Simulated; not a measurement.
The system is SrMn2P2.

```
Sr Mn P
1.0
     3.85173    0.00000    0.00000
    -1.92586    3.33569    0.00000
     0.00000    0.00000    7.12575
Sr Mn P
1 2 2
Direct
  0.00000 0.00000 0.00000
  0.33333 0.66667 0.61223
  0.66667 0.33333 0.38777
  0.33333 0.66667 0.29406
  0.66667 0.33333 0.70594
```

The cell is a database's computed one.

| Item | Value |
| --- | --- |
| Program | unnamed code |
| Task | relaxation of cell and atoms |
| Functional | revPBE |
| Dispersion | D4 |
| Potentials or basis | built-in PAW |
| Cutoff | 420 eV (not typed: the program's choice for these potentials) |
| k mesh | 8 × 8 × 4 |
| Occupations | fermi-dirac, width 0.05 eV |
| Spin | collinear spin, ferromagnetic start |
| Starting moments | [0.0, 4.0, 4.0, 0.0, 0.0] μB |

At the start: volume 18.31 Å³/atom.

Problem. How do energy, volume and symmetry change on relaxing?

Solution. It ends after 5 steps and the volume is 17.63 Å³/atom (-3.7 %); space group P-3m1 (No. 164, to 0.05 Å); moment 4.00 μB per cell.

Step by step:
| step | energy change (eV) | largest force (eV/Å) | volume (Å³) |
| --- | --- | --- | --- |
| 1 | 0.0000 | 0.0581 | 91.55 |
| 2 | -0.0250 | 0.1927 | 88.66 |
| 3 | -0.0344 | 0.0182 | 88.10 |
| 4 | -0.0344 | 0.0027 | 88.15 |
| 5 | -0.0338 | 0.0028 | 88.15 |

Final structure:
```xyz
5
Lattice="3.7882 0.0000 0.0000 -1.8941 3.2807 0.0000 0.0000 0.0000 7.0931" Properties=species:S:1:pos:R:3 pbc="T T T"
Sr    0.0000    0.0000    0.0000
Mn    0.0000    2.1871    4.3326
Mn    1.8941    1.0936    2.7605
P     0.0000    2.1871    2.0770
P     1.8941    1.0936    5.0162
```

Caveat: the plane-wave basis is chosen anew once the cell has moved, so the energies of steps on either side of that aren't comparable; only a ferromagnetic start was run, and an antiferromagnetic order may lie lower in energy; pairwise dispersion overbinds metals, which lowers pressure and volume; the PAW data sets come from PBE, with cores solved anew for the run's functional, which leaves a small shift of forces and pressure.

Cost: the revPBE+D4 cell relaxation behind this (5 atoms in its input) needed 51 s (wall time) on 2 threads of Intel Xeon Platinum 8375C (Ice Lake), with a peak memory of 0.55 GiB. Launch command: `dft run input.yaml --threads 2 --pin off --max-ram 5632MiB --backend cpu --events-out ev --progress --plain --runs-dir out`. The host was shared, so the time is rough. The program was a development build.
